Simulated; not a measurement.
# LaAs (Fm-3m) in the unnamed code: notebook, part 2 of 2

unnamed code.

## Step 4: Single point, LDA

Contents of input.yaml:

```yaml
crystal:
  lattice: { a: 6.151, b: 6.151, c: 6.151, alpha: 90.0, beta: 90.0, gamma: 90.0 }
  space_group: 225
  reduce_to_primitive: true
  atoms:
    - { symbol: La, wyckoff: "4b", position: [0.5, 0.0, 0.0] }
    - { symbol: As, wyckoff: "4a", position: [0.0, 0.0, 0.0] }
hamiltonian:
  xc: lda
  pseudopotentials: { kind: paw, source: jth, xc_functional: pbe }
kpoints:
  mp_grid: { grid: [8, 8, 8] }
scf:
  occupations: { method: fermi_dirac, width: 0.01 }
output:
  forces: true
  stress: true
  eigenvalues: true
```

Potentials or basis: JTH PAW.

On the command line:

```
dft run input.yaml --threads 1 --pin off --max-ram 2560MiB --backend cpu --events-out ev --progress --plain --runs-dir out
```

The log of the run:

```text
Warning: the checks of this La dataset prove no rule for summing its radial tables, as where they were carried onto another mesh than they were made on, and Gregory's rule is taken, under which a leading mesh point left out moves its sums only by what lay on the interval it spanned. That does not make them correct, and they differ from Quantum ESPRESSO's on this file; a re-export a fraction of a mesh step off can move them. hamiltonian.pseudopotentials.radial_quadrature: simpson_from_first_knot sums it by `pw.x`'s rule; on a PAW file no value gives `pw.x`'s numbers. What more to know: hamiltonian.pseudopotentials.radial_quadrature, in the input reference
Warning: the checks of this As dataset prove no rule for summing its radial tables, as where they were carried onto another mesh than they were made on, and Gregory's rule is taken, under which a leading mesh point left out moves its sums only by what lay on the interval it spanned. That does not make them correct, and they differ from Quantum ESPRESSO's on this file; a re-export a fraction of a mesh step off can move them. hamiltonian.pseudopotentials.radial_quadrature: simpson_from_first_knot sums it by `pw.x`'s rule; on a PAW file no value gives `pw.x`'s numbers. What more to know: hamiltonian.pseudopotentials.radial_quadrature, in the input reference
Warning: RAYON_NUM_THREADS=1 ignored (pool sized by the plan → 1); use --threads N
crystal.space_group: 225 is read as Fm-3m: the typed cell holds La4As4 (La 4b, As 4a). Least distances (Å): La–La 4.349, La–As 3.075, As–As 4.349
crystal.space_group generates its sites in this order, which a site index counts, at these fractional coordinates of the primitive cell where crystal.reduce_to_primitive is true, and else of the cell that is read (crystal.supercell repeats the list replica by replica, and crystal.defects acts on that): 0: La [0.500000, 0.500000, 0.500000]; 1: As [0.000000, 0.000000, 0.000000];
Engine: dft, aarch64-unknown-linux-gnu
Pseudopotentials: kind: paw
Pseudopotential: La, paw, valence charge 11, recommended cutoff 840 eV (normal), La.paw
Pseudopotential: As, paw, valence charge 15, recommended cutoff 1350 eV (normal), As.paw
Functional definition: SPW92
  exchange = slater_x
  correlation = pw_c
Crystal: 2 atoms, lattice volume = 58.180 Å³
Basis set: ecut = 1350 eV, 6567 PW (Γ)
[... 37 lines left out ...]
  E_hartree    = 1117.294277
  E_xc         = -341.837040
  E_vxc        = -306.614114  (∫ρ·V_xc dr)
  E_paw        = -6816.028299  (= ΣΔE_a)
  E_vpaw       = 320.308786  (= ΣTr[D̂ρ^β])
  E_aug_tail   = 0.000016  (compensation charges beyond the density's cutoff)
  E_ewald      = -2277.787155
  E_core_change = 2.385417  (= ΣΔE_core)
  E_smearing   = -0.000017  (= −TS)
  E_closure    = -0.000000  (closes the sum)
  Σ components = -10836.276079   (vs F -10836.276079, Δ=0.00e0)
--- Forces (eV/Å), atoms counted from 1 ---
  atom   1  La     0.00000000    -0.00000000     0.00000000
  atom   2  As    -0.00000000     0.00000000     0.00000000
  max |Σ_I F_I| component: 2.56e-30 eV/Å
--- Stress (GPa, compression-positive) ---
       -2.776798       0.000000       0.000000
        0.000000      -2.776798       0.000000
        0.000000       0.000000      -2.776798
  P = ⅓ Tr σ = -2.7768 GPa (-27.768 kbar)
--- Band table (eV; the first three rows and the last of 29) ---
  k-point 0: bands = ["-24.3083", "-24.3083", "-24.2970", "-24.2970", "-24.2970", "-22.2916", "-5.7856", "-5.7856", "-5.7856", "-0.1340", "9.9045", "9.9045", "9.9045", "11.4011", "11.4011", "11.4011", "12.1058"]
  k-point 1: bands = ["-24.3083", "-24.3083", "-24.2969", "-24.2969", "-24.2969", "-22.2860", "-5.8858", "-5.7904", "-5.7904", "0.0532", "9.1350", "9.4627", "9.4627", "11.3925", "11.5928", "11.5928", "12.2924"]
  k-point 2: bands = ["-24.3084", "-24.3084", "-24.2969", "-24.2968", "-24.2968", "-22.2727", "-6.1098", "-5.8020", "-5.8020", "0.5071", "7.9079", "8.7611", "8.7611", "11.4944", "11.9691", "11.9691", "12.4715"]
  k-point 28: bands = ["-24.3120", "-24.3083", "-24.2967", "-24.2967", "-24.2963", "-22.2368", "-6.0797", "-6.0797", "-6.0029", "0.5813", "8.0547", "8.6560", "8.6560", "11.8032", "11.8032", "12.4077", "12.4077"]
```

Run time: 11 s. Hardware: 1 thread of Arm Neoverse V1, shared host; peak memory 0.47 GiB.

What came out:

* Free energy: -10836.2761 eV
* Pressure: -2.8 GPa
* Band gap on the k mesh: none (metal or under the smearing width)

The run has no spin-orbit coupling, so splittings on La are missing.

## Step 5: Single point, r2SCAN (volume scaled by 1.08)

Contents of input.yaml:

```yaml
crystal:
  lattice: { a: 6.31083723, b: 6.31083723, c: 6.31083723, alpha: 90.0, beta: 90.0, gamma: 90.0 }
  space_group: 225
  reduce_to_primitive: true
  atoms:
    - { symbol: La, wyckoff: "4b", position: [0.5, 0.0, 0.0] }
    - { symbol: As, wyckoff: "4a", position: [0.0, 0.0, 0.0] }
hamiltonian:
  xc: r2scan
  pseudopotentials: { kind: paw }
kpoints:
  mp_grid: { grid: [8, 8, 8] }
scf:
  occupations: { method: cold, width: 0.15 }
output:
  forces: true
  stress: true
  eigenvalues: true
  write_density: true
  write_potential: true
  elf: true
  volumetric_format: npy
```

Potentials or basis: unnamed-code PAW.

On the command line:

```
dft run input.yaml --threads 1 --pin off --max-ram 2560MiB --backend cpu --events-out ev --progress --plain --runs-dir out
```

It took 7.9 s on 1 thread of Arm Neoverse V1, shared host; peak memory 0.55 GiB.

It converged, with:

| Property | Result |
| --- | --- |
| Free energy | -11132.8978 eV |
| Pressure | -3.3 GPa |
| Band gap on the k mesh | 0.19 eV, indirect (least direct gap 0.55 eV) |

Levels at points of the mesh, in eV from the valence-band top:
```
             k point  band 10  band 11  band 12  band 13  band 14  band 15  band 16  band 17
  (0.00, 0.00, 0.00)   -10.15     0.00     0.00     0.00     1.85     1.85     1.85     2.49
 (0.00, 0.00, -0.50)    -9.03    -3.09    -1.72    -1.72     2.39     2.60     2.60     2.80
(0.00, -0.50, -0.50)    -9.79    -1.34    -0.36    -0.36     0.19     2.69     2.72     2.77
```

Caveat: the magnetic or orbital state may not be the lowest; spin-orbit coupling is left out, which moves the levels of the heavy elements; the PAW data sets come from PBE, with cores solved anew for the run's functional, which leaves a small shift of forces and pressure.

## Step 6: Electron localisation function, PBE+D3(BJ)-ATM+U

Contents of input.yaml:

```yaml
crystal:
  lattice:
    - [0.0, 3.0755, 3.0755]
    - [3.0755, 0.0, 3.0755]
    - [3.0755, 3.0755, 0.0]
  atoms:
    - { symbol: La, position_ang: [3.0755, 3.0755, 3.0755] }
    - { symbol: As, position_ang: [0.0, 0.0, 0.0] }
hamiltonian:
  xc: pbe
  pseudopotentials: { kind: nc, source: spms }
  dispersion: d3bjatm
  hubbard:
    sites: [{ species: La, l: f, u_eff: 4.0 }]
    projectors: all-electron-ortho-atomic
kpoints:
  mp_grid: { grid: [8, 8, 8] }
scf:
  occupations: { method: fermi_dirac, width: 0.05 }
output:
  forces: true
  stress: true
  eigenvalues: true
  write_density: true
  write_potential: true
  elf: true
  volumetric_format: npy
```

Potentials or basis: SPMS NC.

On the command line:

```
dft run input.yaml --threads 1 --pin off --max-ram 2560MiB --backend cpu --events-out ev --progress --plain --runs-dir out
```

Run time: 7.8 s. Hardware: 1 thread of Arm Neoverse V1, shared host; peak memory 0.43 GiB.

It converged, with:

| Property | Result |
| --- | --- |
| Free energy | -3658.8290 eV |
| Pressure | -0.3 GPa |
| Band gap on the k mesh | none (metal or under the smearing width) |

Levels at points of the mesh, in eV from the Fermi level:
| k point | band 11 | band 12 | band 13 | band 14 | band 15 | band 16 |
| --- | --- | --- | --- | --- | --- | --- |
| (0.00, 0.00, 0.00) | 0.29 | 0.29 | 0.29 | 1.53 | 1.53 | 1.53 |
| (0.00, 0.00, -0.50) | -3.27 | -1.81 | -1.81 | 3.22 | 3.66 | 3.66 |
| (0.00, -0.50, -0.50) | -1.24 | -0.25 | -0.14 | -0.14 | 3.52 | 3.76 |

Eigenvalues of the final occupation matrices:
| site | spin | trace | eigenvalues |
| --- | --- | --- | --- |
| site 1 | 1 | 0.04 | 0.00 0.00 0.00 0.00 0.01 0.01 0.01 |

Caveat: the magnetic or orbital state may not be the lowest; U without spin polarisation on a metal has little footing; pairwise dispersion overbinds metals, which lowers pressure and volume; the U is typed as a test and isn't derived for this compound. The run has no spin-orbit coupling, so splittings on La are missing.

## Step 7: For comparison

An earlier run on the cell as given: functional PBE; potentials or basis unnamed-code PAW; cutoff 420 eV (not typed: the program's choice for these potentials); k mesh 8 × 8 × 8; occupations fermi-dirac, width 0.05 eV; no spin polarisation.

- Pressure: 1.5 GPa
- Band gap on the k mesh: none (metal or under the smearing width)

## Step 8: Overview

```tsv
task	level	potentials or basis	spin	U	cell	cutoff (eV)	smearing	hubbard projectors	double counting	other keys	gap on the mesh (eV)	pressure (GPa)
single point	LDA	unnamed-code PAW	SOC, no magnetisation	-	as given	420	cold 0.05 eV	-	-	scf.occupations.method = cold; scf.occupations.width = 0.05	none	-3.0
single point	r2SCAN	unnamed-code PAW	off	-	volume scaled by 1.08	500	cold 0.15 eV	-	-	-	0.19	-3.3
single point	LDA	JTH PAW	off	-	as given	1350	fermi-dirac 0.01 eV	-	-	-	none	-2.8
electron localisation function	PBE+D3(BJ)-ATM+U	SPMS NC	off	La f U = 4.0 eV	as given	816	fermi-dirac 0.05 eV	all-electron-ortho-atomic	fll (the default)	scf.occupations.method = fermi_dirac; scf.occupations.width = 0.05	none	-0.3
single point	PBE	unnamed-code PAW	off	-	as given	420	fermi-dirac 0.05 eV	-	-	-	none	1.5
```

Alike in all rows: k mesh 8 × 8 × 8.

Caveats: the PAW data sets come from PBE, with cores solved anew for the run's functional, which leaves a small shift of forces and pressure (some runs); the magnetic or orbital state may not be the lowest (some runs); spin-orbit coupling is left out, which moves the levels of the heavy elements (some runs); U without spin polarisation on a metal has little footing (some runs); pairwise dispersion overbinds metals, which lowers pressure and volume (some runs); the U is typed as a test and isn't derived for this compound (some runs).

Total energies depend on the potentials used, so only differences within one code and one set of settings carry meaning.
